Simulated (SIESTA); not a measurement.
Runs of SIESTA 5.4.2 on ZrSeS. The cell holds a slab with vacuum, 6 atoms: a = 3.750 Å, b = 3.750 Å, c = 24.232 Å, α = 90.00°, β = 90.00°, γ = 120.00°. 

```csv
level,potentials or basis,gap on the mesh (eV),largest force (eV/Å)
AM05,"PseudoDojo 0.4 standard (PBEsol files), DZP (energy shift 0.003 Ry; two zetas on semicore shells)",0.54,0.28
revPBE,"PseudoDojo 0.4 standard (PBE files), DZP (energy shift 0.003 Ry; two zetas on semicore shells)",0.62,0.66
PBEsol,"PseudoDojo 0.4 standard (PBEsol files), DZP (energy shift 0.003 Ry; two zetas on semicore shells)",0.52,(a)
BLYP,"PseudoDojo 0.4 standard (PBE files), DZP (energy shift 0.003 Ry; two zetas on semicore shells)",0.54,0.70
RPBE,"PseudoDojo 0.4 standard (PBE files), DZP (energy shift 0.003 Ry; two zetas on semicore shells)",0.62,0.72
LDA,"PseudoDojo 0.4 standard (LDA files), DZP (energy shift 0.003 Ry; two zetas on semicore shells)",(b),0.28
PW91,"PseudoDojo 0.4 standard (PBE files), DZP (energy shift 0.003 Ry; two zetas on semicore shells)",0.55,0.48
WC,"PseudoDojo 0.4 standard (PBEsol files), DZP (energy shift 0.003 Ry; two zetas on semicore shells)",0.52,0.30
```

Alike in all rows: task single point; no spin polarisation; cell as given; k mesh 8 × 8 × 1; smearing fermi-dirac 0.05 eV; grid cutoff 800 Ry; energy shift 0.003 Ry.

Problem. Fill in the values left out.

Solution. (a) 0.29; (b) 0.47.

Caveats: the basis of atomic orbitals isn't converged, which shifts pressures, moduli and gaps; the potentials were made for another functional, which shifts forces and pressure (some runs).

A k mesh can miss the band edges, and the runs leave out spin-orbit coupling on Se, Zr.

Runs at the PBE level aren't shown here.

Cost: 8 timed runs behind this (inputs of 6 atoms) needed 3.8 to 4.2 min of wall time each (median 4.1 min), on one thread of Arm Neoverse N1. Of these: LDA single point, 3.8 min; WC single point, 4 min; revPBE single point, 4.1 min; AM05 single point, 4.1 min; RPBE single point, 4.2 min; BLYP single point, 4.2 min. Launch command of the longest: `siesta ZrSeS.fdf > ZrSeS.out 2>&1`. Each time covers all that its run computed. The hosts were shared, so the times are rough.
